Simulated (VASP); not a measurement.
# TiS (P-6m2) in VASP: electric field gradients with PBEsol

Aim: the electric field gradients of TiS with PBEsol.

Everything below comes from runs of VASP 6.6.1. Logs are shortened: lines on timing, memory, paths and dates and some standing lists are left out, and cuts for length are marked.

**1. The undisturbed crystal**

The structure is hexagonal, space group P-6m2 (No. 187). The conventional cell has a = 3.267 Å, b = 3.267 Å, c = 3.217 Å, α = 90.00°, β = 90.00°, γ = 120.00°. Ti (site symmetry -6m2) has 6 S at 2.48 Å as nearest neighbours. Around S (site symmetry -6m2) lie 6 Ti at 2.48 Å.

The cell comes from a database or a generator and needn't be the stable form of this composition.

**2. Electric field gradients, PBEsol (volume scaled by 0.98, PAW files)**

Contents of INCAR:

```
PREC = Accurate
ENCUT = 520
EDIFF = 1E-8
ISMEAR = -1
SIGMA = 0.05
LREAL = False
LASPH = True
NELM = 60
ALGO = Fast
ISIF = 2
LWAVE = False
LCHARG = False
GGA = PS
LEFG = True
NBANDS = 16
```

Contents of KPOINTS:

```
regular mesh
0
Gamma
  13 13 11
```

Contents of POSCAR:

```
TiS
1.0
    3.2452428001      0.0000000000      0.0000000000
   -1.6226214001      2.8104627064      0.0000000000
    0.0000000000      0.0000000000      3.1954704386
Ti S
1 1
Direct
    0.6666666667      0.3333333333      0.0000000000
    0.0000000000      0.0000000000      0.5000000000
```

Potentials or basis: VASP PAW PBE potentials, release 64 (Ti_sv, S).

Started as:

```
> cat potpaw_PBE.64/Ti_sv/POTCAR potpaw_PBE.64/S/POTCAR > POTCAR
> mpirun -np 1 vasp_std > vasp.out
```

OUTCAR:

```text
PREC = Accurate
   ENCUT = 520
   EDIFF = 1E-8
   ISMEAR = -1
   LREAL = False
   LASPH = True
   NELM = 60
   ISIF = 2
   GGA = PS

 ion  position               nearest neighbor table
   1  0.667  0.333  0.000-   2 2.46   2 2.46   2 2.46   2 2.46   2 2.46   2 2.46
   2  0.000  0.000  0.500-   1 2.46   1 2.46   1 2.46   1 2.46   1 2.46   1 2.46

  LATTYP: Found a hexagonal cell.
 ALAT       =     3.2452428001
 C/A-ratio  =     0.9846629776

  Lattice vectors:

 A1 = (   3.2452428001,   0.0000000000,   0.0000000000)
 A2 = (  -1.6226214001,   2.8104627064,   0.0000000000)
 A3 = (   0.0000000000,   0.0000000000,   3.1954704386)

Analysis of symmetry for initial positions (statically):
=====================================================================
 Subroutine PRICEL returns:
 Original cell was already a primitive cell.

 Routine SETGRP: Setting up the symmetry group for a
 hexagonal supercell.

 Subroutine GETGRP returns: Found 12 space group operations
 (whereof 12 operations were pure point group operations)
 out of a pool of 24 trial point group operations.

The static configuration has the point symmetry D_3h.

Analysis of symmetry for dynamics (positions and initial velocities):
=====================================================================
 Subroutine PRICEL returns:
 Original cell was already a primitive cell.

 Routine SETGRP: Setting up the symmetry group for a
 hexagonal supercell.

 Subroutine GETGRP returns: Found 12 space group operations
 (whereof 12 operations were pure point group operations)
 out of a pool of 24 trial point group operations.

The dynamic configuration has the point symmetry D_3h.

 Subroutine INISYM returns: Found 12 space group operations
 (whereof 12 operations are pure point group operations),
 and found     1 'primitive' translations

----------------------------------------------------------------------------------------

                                     Primitive cell

  volume of cell :      29.1447

  direct lattice vectors                    reciprocal lattice vectors
     3.245242800  0.000000000  0.000000000     0.308143354  0.177906648  0.000000000
    -1.622621400  2.810462706  0.000000000     0.000000000  0.355813296  0.000000000
     0.000000000  0.000000000  3.195470439     0.000000000  0.000000000  0.312942967

  length of vectors
     3.245242800  3.245242800  3.195470439     0.355813296  0.355813296  0.312942967

  position of ions in fractional coordinates (direct lattice)
     0.666666667  0.333333333  0.000000000
     0.000000000  0.000000000  0.500000000

  ion indices of the primitive-cell ions
   primitive index   ion index
                 1           1
                 2           2

----------------------------------------------------------------------------------------

 KPOINTS: regular mesh

Automatic generation of k-mesh.
 Grid dimensions read from file:
 generate k-points for:   13   13   11

 Generating k-lattice:

  Cartesian coordinates                     Fractional coordinates (reciprocal lattice)
     0.023703335  0.013685127  0.000000000     0.076923077  0.000000000  0.000000000
     0.000000000  0.027370254  0.000000000     0.000000000  0.076923077  0.000000000
     0.000000000  0.000000000  0.028449361     0.000000000  0.000000000  0.090909091

  Length of vectors
     0.027370254  0.027370254  0.028449361

  Shift w.r.t. Gamma in fractional coordinates (k-lattice)
     0.000000000  0.000000000  0.000000000

 Subroutine IBZKPT returns following result:
 ===========================================

 Found    126 irreducible k-points:

 Following reciprocal coordinates:
            Coordinates               Weight
  0.000000  0.000000  0.000000      1.000000
  0.076923  0.000000  0.000000      6.000000
  0.153846  0.000000  0.000000      6.000000
  0.230769 -0.000000  0.000000      6.000000
  0.307692  0.000000  0.000000      6.000000
  0.384615 -0.000000  0.000000      6.000000
[... 16 lines left out ...]
  0.076923  0.000000  0.090909     12.000000
  0.153846  0.000000  0.090909     12.000000
 [... further k-points ...]
   k-points           NKPTS =    126   k-points in BZ     NKDIM =    126   number of bands    NBANDS=     16
   number of dos      NEDOS =    301   number of ions     NIONS =      2
   total plane-waves  NPLWV =  13824
   dimension x,y,z NGX =    24 NGY =   24 NGZ =   24
   dimension x,y,z NGXF=    48 NGYF=   48 NGZF=   48
   ions per type =               1   1
   NGX,Y,Z   is equivalent  to a cutoff of  12.29, 12.29, 12.49 a.u.
   NGXF,Y,Z  is equivalent  to a cutoff of  24.59, 24.59, 24.97 a.u.
 SYSTEM =  unknown system
   PREC   = accura    normal or accurate (medium, high low for compatibility)
   ISTART =      0    job   : 0-new  1-cont  2-samecut
   ICHARG =      2    charge: 1-file 2-atom 10-const
   ISPIN  =      1    spin polarized calculation?
   LNONCOLLINEAR =      F non collinear calculations
   LSORBIT =      F    spin-orbit coupling
   LASPH  =      T    aspherical Exc in radial PAW
   ENCUT  =  520.0 eV  38.22 Ry    6.18 a.u.   6.03  6.03  5.94*2*pi/ulx,y,z
   NELM   =     60;   NELMIN=  2; NELMDL= -5     # of ELM steps
   EDIFF  = 0.1E-07   stopping-criterion for ELM
   LREAL  =      F    real-space projection
   EDIFFG = 0.1E-06   stopping-criterion for IOM
   NSW    =      0    number of steps for IOM
   IBRION =     -1    ionic relax: 0-MD 1-quasi-New 2-CG
   NFREE  =      0    steps in history (QN), initial steepest desc. (CG)
   ISIF   =      2    stress and relaxation
   ISYM   =      2    0-nonsym 1-usesym 2-fastsym
   POTIM  = 0.5000    time-step for ionic-motion
   TEBEG  =    0.0;   TEEND  =   0.0 temperature during run
   PSTRESS=    0.0 pullay stress
   NELECT =      18.0000    total number of electrons
   NUPDOWN=      -1.0000    fix difference up-down
   EMIN   =  10.00;   EMAX   =-10.00  energy-range for DOS
   EFERMI =   0.00;   METHOD = LEGACY
   ISMEAR =    -1;   SIGMA  =   0.05  broadening in eV -4-tet -1-fermi 0-gaus
   EFERMI_NEDOS =   21; number of points for ismear=-14 and -15
   IALGO  =     68    algorithm
   IMIX   =      4    mixing-type and parameters
     AMIX     =   0.40;   BMIX     =  1.00
     AMIX_MAG =   1.60;   BMIX_MAG =  1.00
  volume/ion in A,a.u.               =      14.57        98.34
  Fermi-wavevector in a.u.,A,eV,Ry     =   1.394159  2.634579 26.445373  1.943680
  Thomas-Fermi vector in A             =   2.517735
   LORBIT       =      0    0 simple, 1 ext, 2 COOP (PROOUT), +10 PAW based schemes
   GGA     = PS    functional components
   LHFCALC =     F    Hartree Fock is set to
   AEXX    =    0.0000 exact exchange contribution
   IVDW    =     0    specifies the selected vdW correction
   LEPSILON=     F    determine dielectric tensor
   LRPA    =     F    only Hartree local field effects (RPA)
 non-spin polarized calculation
 RMM-DIIS sequential band-by-band and
  energy-cutoff  :      520.00
  volume of cell :       29.14
 maximum number of plane-waves:       806
   NGX = 13   NGY = 13   NGZ = 11

 number of electron      17.9999990 magnetization

 Free energy of the ion-electron system (eV)
  ---------------------------------------------------
  ext. energy  EPLUGINS =         0.00000000
  ---------------------------------------------------
  free energy    TOTEN  =       -15.98110311 eV

  energy without entropy =      -15.97817394  energy(sigma->0) =      -15.97963852

 E-fermi :   9.9656     XC(G=0): -11.9808

 val. band max:        9.9611326405   @ k =   0.3846   0.2308   0.0000
 cond. band min:       9.9763572342   @ k =   0.0769   0.0000   0.3636
 fundamental gap:      0.0152245937
 Fermi energy:         9.9656299602

 k-point     1 :       0.0000    0.0000    0.0000
  band No.  band energies     occupation
      1     -46.9746      2.00000
      2     -23.3998      2.00000
      3     -23.2188      2.00000
      4     -23.2188      2.00000
      5      -5.8522      2.00000
      6       6.8152      2.00000
[... 8 lines left out ...]
     15      18.0613      0.00000
     16      18.4935      0.00000

 k-point     2 :       0.0769    0.0000    0.0000
  band No.  band energies     occupation
      1     -46.9732      2.00000
      2     -23.3980      2.00000
      3     -23.2321      2.00000
      4     -23.2217      2.00000
      5      -5.7718      2.00000
      6       6.4337      2.00000
[... 8 lines left out ...]
     15      17.6515      0.00000
     16      18.7810      0.00000
[... 387 lines left out ...]
      5      -5.6803      2.00000
      6       6.2405      2.00000
[... 8 lines left out ...]
     15      17.8673      0.00000
     16      18.8396      0.00000

 k-point    24 :       0.1538    0.0000    0.0909
  band No.  band energies     occupation
      1     -46.9681      2.00000
      2     -23.4094      2.00000
      3     -23.2669      2.00000
      4     -23.2284      2.00000
      5      -5.4549      2.00000
      6       5.6513      2.00000
[... 8 lines left out ...]
     15      17.6054      0.00000
     16      19.5776      0.00000

 [... further k-points ...]
[... 5 lines left out ...]
  --------------------------------------------------------------------------------------
  -------------------------------------------------------------------------------------
  Total       -0.4645520     -0.4645520     -0.4236052      0.0000000      0.0000000     -0.0000000
  in kB      -25.5378930    -25.5378930    -23.2869204      0.0000000      0.0000000     -0.0000000
  external PRESSURE =     -24.7875688 kB  Pullay stress =       0.0000000 kB

 VOLUME and BASIS-vectors are now :
 -----------------------------------------------------------------------------
  energy-cutoff  :      520.00
  volume of cell :       29.14
      direct lattice vectors                 reciprocal lattice vectors
     3.245242800  0.000000000  0.000000000     0.308143354  0.177906648  0.000000000
    -1.622621400  2.810462706  0.000000000     0.000000000  0.355813296  0.000000000
     0.000000000  0.000000000  3.195470439     0.000000000  0.000000000  0.312942967

 POSITION                                       TOTAL-FORCE (eV/Angst)
 -----------------------------------------------------------------------------------
      1.62262      0.93682      0.00000         0.000000      0.000000      0.000000
      0.00000      0.00000      1.59774         0.000000      0.000000      0.000000
 -----------------------------------------------------------------------------------
    total drift:                               -0.000000      0.000000      0.000000

  FREE ENERGIE OF THE ION-ELECTRON SYSTEM (eV)
  ---------------------------------------------------
  free  energy   TOTEN  =       -15.9811031073 eV

  energy  without entropy=      -15.9781739417  energy(sigma->0) =      -15.97963852

 Electric field gradients (V/A^2)
---------------------------------------------------------------------
 ion       V_xx      V_yy      V_zz      V_xy      V_xz      V_yz
---------------------------------------------------------------------
   1      -1.829    -1.827     3.657     0.002     0.000     0.000
   2      -2.287    -2.286     4.573     0.001    -0.000    -0.000
---------------------------------------------------------------------

 Electric field gradients after diagonalization (V/A^2)
 (convention: |V_zz| > |V_xx| > |V_yy|)
----------------------------------------------------------------------
 ion       V_xx      V_yy      V_zz     asymmetry (V_yy - V_xx)/ V_zz
----------------------------------------------------------------------
   1      -1.830    -1.826     3.657       0.001
   2      -2.287    -2.286     4.573       0.000
----------------------------------------------------------------------

           NMR quadrupolar parameters

 Cq : quadrupolar parameter    Cq=e*Q*V_zz/h
 eta: asymmetry parameters     (V_yy - V_xx)/ V_zz
 Q  : nuclear electric quadrupole moment in mb (millibarn)
----------------------------------------------------------------------
 ion       Cq(MHz)       eta       Q (mb)
----------------------------------------------------------------------
   1       0.009       0.001       1.000
   2       0.011       0.000       1.000
----------------------------------------------------------------------
```

It took 3.8 min on 1 thread of AMD EPYC, shared host; peak memory 0.14 GiB.

What came out:

```
Free energy            : -15.9811 eV
Pressure               : -2.5 GPa
Band gap on the k mesh : none (metal or under the smearing width)
```

Stress tensor (GPa, compression positive):
```
-2.55  0.00  0.00
 0.00 -2.55  0.00
 0.00  0.00 -2.33
```

Levels at points of the mesh, in eV from the Fermi level:
```tsv
k point	band 7	band 8	band 9	band 10	band 11	band 12
(0.00, 0.00, 0.00)	-3.15	-2.68	-2.20	1.35	1.35	2.74
```

Electric field gradients, principal values (V/Å²):
```csv
atom,Vxx,Vyy,Vzz
1 Ti,-1.826,-1.830,3.657
2 S,-2.286,-2.287,4.573
```

Caveat: the PAW data sets were made with another functional, which shifts forces and pressure a little.
